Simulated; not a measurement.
Crystal: YSb.

```
Sb Y
1.0
     0.00000    3.09500    3.09500
     3.09500    0.00000    3.09500
     3.09500    3.09500    0.00000
Sb Y
1 1
Cartesian
  0.0000 0.0000 0.0000
  3.0950 3.0950 3.0950
```

```yaml
Program: an electronic-structure code
Task: relaxation of cell and atoms
Functional: RPBE
Dispersion: D4
Potentials_or_basis: built-in PAW
Cutoff: "420 eV (not typed: the program's choice for these potentials)"
k_mesh: 8 × 8 × 8
Occupations: fermi-dirac, width 0.05 eV
Spin: no spin polarisation
```

At the start: volume 29.65 Å³/atom.

Question: Where does the relaxation end?

Answer: It ends after 5 steps and the volume is 28.78 Å³/atom (-2.9 %); space group Fm-3m (No. 225, to 0.05 Å).

The path:
```
step  energy change (eV)  largest force (eV/Å)  volume (Å³)
   1              0.0000                0.0000        59.29
   2             -0.0045                0.0000        56.30
   3             -0.0101                0.0000        57.62
   4             -0.0101                0.0000        57.57
   5             -0.0099                0.0000        57.57
```

Final structure:
```
Sb Y
1.0
     0.00000    3.06464    3.06464
     3.06464    0.00000    3.06464
     3.06464    3.06464    0.00000
Sb Y
1 1
Cartesian
  0.0000 0.0000 0.0000
  3.0646 3.0646 3.0646
```

Caveat: the plane-wave basis is chosen anew once the cell has moved, so the energies of steps on either side of that aren't comparable; pairwise dispersion overbinds metals, which lowers pressure and volume; the PAW data sets come from PBE, with cores solved anew for the run's functional, which leaves a small shift of forces and pressure.

Cost: the RPBE+D4 cell relaxation behind this (2 atoms in its input) took 5 s of wall time on 2 threads of Arm Neoverse V1, with a peak memory of 0.35 GiB. The command was `dft run input.yaml --threads 2 --pin off --max-ram 5632MiB --backend cpu --events-out ev --progress --plain --runs-dir out`. The host was shared, and the program was a development build.
